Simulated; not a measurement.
# Vibrational response of HfS

These are results of an electronic-structure code, DFT PBE, scalar-relativistic, plane waves, PAW, not measurements. Settings: 420 eV plane-wave cutoff, Γ-centred 18×18×16 mesh, Fermi-Dirac smearing of 0.15 eV. No spin polarisation. Phonons by linear response, acoustic sum rule imposed.

Equilibrium structure at this level:
```
CELL_PARAMETERS angstrom
3.39853 0.00000 0.00000
-1.69926 2.94321 0.00000
0.00000 0.00000 3.45154
ATOMIC_POSITIONS crystal
Hf 0.00000 0.00000 0.00000
S 0.66667 0.33333 0.50000
```

It was relaxed at this level from a Materials Project cell. In a metal, frequencies depend on the k mesh and the smearing, soft modes most. Spin–orbit coupling is left out, which matters for heavy elements. A semilocal functional can close a gap that the real compound has.

Optical modes at Γ:
```csv
frequency (cm⁻¹),degeneracy
295,1
307,2
```

All 3 optical modes at Γ are real: no displacement of atoms at fixed cell lowers the energy to second order. Strains and modes at other wave vectors aren't tested by this run.

Cost: the PBE phonon run behind this took 5.2 min of wall time on one thread of Arm Neoverse V1, with a peak memory of 1.6 GiB. Launch command: `dft run input.yaml --threads 1 --pin off --max-ram 2560MiB --backend cpu --events-out ev --progress --plain --runs-dir out`. The host was shared with other jobs. The program was a development build.
